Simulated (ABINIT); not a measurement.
Crystal: HfS.

```
Hf S
1.0
     3.38520    0.00000    0.00000
    -1.69260    2.93167    0.00000
     0.00000    0.00000    3.42924
Hf S
1 1
Cartesian
  0.0000 0.0000 0.0000
  1.6926 0.9772 1.7146
```

The cell comes from a database or a generator and needn't be the stable form of this composition.

Base run:

- Program: ABINIT 10.8.3 (patched build)
- Functional: PBE
- Potentials or basis: JTH PAW PBE v2.0
- Cutoff: 544 eV
- k mesh: 9 × 9 × 8
- Occupations: fermi-dirac, width 0.05 eV
- Spin: no spin polarisation
- Hubbard terms: Hf d U = 2 eV

Its results: band gap on the k mesh none (metal or under the smearing width); pressure 5.2 GPa.

Q: The run is repeated on the same cell with these changes: hubbard terms from Hf d U = 2 eV to Hf d U = 6 eV. What comes out?

A: Band gap on the k mesh none (metal or under the smearing width); pressure 12.3 GPa.

Caveats: U without spin polarisation on a metal has little footing.

Two timed runs behind this (PBE+U single point; inputs of 2 atoms) took 23 s of wall time each, on one thread of Arm Neoverse V1. Launch command: `abinit run.abi > log 2>&1`. The hosts were shared with other jobs, which can slow a run.
